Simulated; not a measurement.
# Which way does Li2O + Cs2Se ⇌ Li2Se + Cs2O run?

Plane-wave DFT with scalar-relativistic PAW potentials, cutoff 420 eV, Γ-centred meshes chosen by cell and gap, Gaussian smearing with energies taken to zero width. Every cell was relaxed (cell and atoms) in a run of its own, within the symmetry of its start. Functional: PBEsol.

Total energies hold large constants for each element; a whole number of eV per atom of each element is taken off below, which cancels in a balanced reaction.

```csv
compound,lowest structure computed,structures tried,V (Å³/atom),gap on mesh (eV),"E (eV per formula unit, common shift removed)"
Li2O,Fm-3m,1,8.01,4.88,-5.8808
Cs2Se,Fm-3m,2,47.46,1.85,-3.0777
Li2Se,Fm-3m,1,17.51,2.82,-3.9753
Cs2O,R-3m,1,33.71,0.96,-3.0788
```

Work out the reaction energy at 0 K.

ΔE = E(Li2Se) + E(Cs2O) − E(Li2O) − E(Cs2Se) = 1.904 eV, or 184 kJ per mole of reaction (317 meV/atom). The left side is lower: Li takes O and Cs takes Se. Pauling's electronegativities (Cs 0.79, Li 0.98; O 3.44, Se 2.55) would pair Cs with O, the most ionic bond; the result goes the other way, so matching of sizes, lattice energies or covalent bonding outweigh it. The smaller cation ends with the smaller anion, the pairing that gives the greater sum of ionic lattice energies, which go as 1/(r₊ + r₋). All four are computed as solids; where they are solids at ordinary conditions entropy changes little. A lower structure that wasn't tried would shift the value, and mixed crystals may lie lower than either side.

Spin-orbit coupling is left out, which matters for the bands of heavy elements. An odd mesh misses points on the zone edge, so a gap read on it can be too wide.

Timing: 4 timed runs behind this (PBEsol cell relaxation; inputs of 3 atoms) needed 3.6 to 49 s of wall time each, on 1 to 4 threads of various Arm Neoverse and Intel Xeon processors (where recorded). Launch command of the longest: `dft run input.yaml --threads 4 --pin off --max-ram 9216MiB --backend cpu --events-out ev --progress --plain --runs-dir out`. Some hosts were shared, and the program was a development build.
